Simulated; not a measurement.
## Point defect: Se on an As site in AlAs

Theory: DFT PBE, scalar-relativistic, plane waves, PAW. Settings: 420 eV cutoff, 3×3×3 k-mesh, Gaussian smearing of 0.01 eV, collinear spin in charge 0 alone.

Host crystal, relaxed:

```
Al As
1.0
     4.04165    0.00000    0.00000
    -2.02083    3.50017    0.00000
     0.00000    0.00000    6.64117
Al As
2 2
Cartesian
  0.0000 2.3334 0.0046
  2.0208 1.1667 3.3252
  0.0000 2.3334 2.4925
  2.0208 1.1667 5.8130
```

Supercell of 16 atoms, rows in host cell vectors: 0 0 1; 2 0 0; 0 2 0. Atoms relax at the host's cell, keeping the symmetry that the supercell leaves at the site. The cell is small, so energies carry finite-size errors of tenths of an eV. The host's Kohn–Sham gap is 1.70 eV.

Starting moments were lost in some runs.

Defect: Se on an As site at (0.333, 0.667, 0.375) of the host cell, charge 0.

**Question.** Give the relaxed supercell.

**Answer.**
```
Al Se As
1.0
     0.00000    0.00000    6.64117
     8.08331    0.00000    0.00000
    -4.04165    7.00035    0.00000
Al Se As
8 1 7
Direct
  0.98995 0.16667 0.33333
  0.00033 0.16495 0.83248
  0.00033 0.66752 0.33505
  0.00033 0.66752 0.83248
  0.50469 0.33972 0.16028
  0.50469 0.33972 0.67943
  0.50469 0.82057 0.16028
  0.50418 0.83333 0.66667
  0.37419 0.16667 0.33333
  0.37297 0.16365 0.83183
  0.37297 0.66817 0.33635
  0.37297 0.66817 0.83183
  0.87654 0.33395 0.16605
  0.87654 0.33395 0.66790
  0.87654 0.83210 0.16605
  0.87612 0.83333 0.66667
```
Around the defect: 1 Al at 2.55 Å, 3 Al at 2.57 Å. The run ended with a moment of 0.07 μB, which may not be the ground spin state.

This wurtzite form isn't the usual stable structure of the compound.

Wall time of the runs with 16 atoms in the input, where recorded: PBE single point, 2 s; PBE relaxation (3 runs), 5.8 to 24 s each. They ran on 4 threads of AMD EPYC 9R45 (Zen 5). Launch command: `dft run input.yaml --threads 4 --pin off --max-ram 8192MiB --backend cpu --events-out ev --progress --plain --runs-dir out`. Each time covers all that its run computed. The machines were shared with other jobs. The program was a development build.
